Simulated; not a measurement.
This Zr₃O structure is the end of a relaxation. The cell was found from a structure generator's guess, not taken from experiment.

All numbers below come from an electronic-structure code, DFT PBE, scalar-relativistic, plane waves, PAW. Cutoff 420 eV, Γ-centred mesh, Gaussian smearing, no spin polarisation.

```
Zr O
1.0
     6.14193    0.00000    0.00000
    -3.07097    5.31907    0.00000
     0.00000    0.00000    2.84448
Zr O
3 1
Direct
  0.17189 0.82811 0.50000
  0.17189 0.34378 0.50000
  0.65622 0.82811 0.50000
  0.00000 0.00000 0.00000
```

Energies over the elements count from the elements' standard structures at the same level (O₂ as a molecule), with no fitted energy shifts.

**Question.** Find its symmetry and describe it.

**Answer.** P-6m2 (No. 187). Conventional cell: a = 6.142 Å, c = 2.844 Å. Zr is surrounded by 2 O at 2.32 Å, 4 Zr at 2.84–2.97 Å and 2 Zr at 3.17 Å; O has 6 Zr at 2.32 Å and 2 O at 2.84 Å.

**Question.** How far does it lie from the elements in energy?

**Answer.** −0.28 eV/atom.

**Question.** Is it a metal?

**Answer.** Yes, bands cross the Fermi level on the 12×12×16 mesh.

The last run used a 12×12×16 mesh (in the run's order of axes) for its 4-atom cell and Gaussian smearing of 0.10 eV. Symmetry constrained the relaxation, so the result can be a saddle point. Another cell of Zr3O relaxed alike, in P6_322 (a cell as deposited in COD), lies 1.11 eV/atom lower, so this cell isn't the stable form at this level.

Wall-clock times, where recorded: PBE single point (2 runs, 4 atoms), 4.8 to 12 s each; PBE cell relaxation (4 runs, 4 to 8 atoms), 16 s to 4.5 min each. They ran on one thread of Arm Neoverse V2. Launch command: `dft run input.yaml --threads 1 --pin off --max-ram 2560MiB --backend cpu --events-out ev --progress --plain --runs-dir out`. Each time covers all that its run computed. The hosts were shared, and the program was a development build.
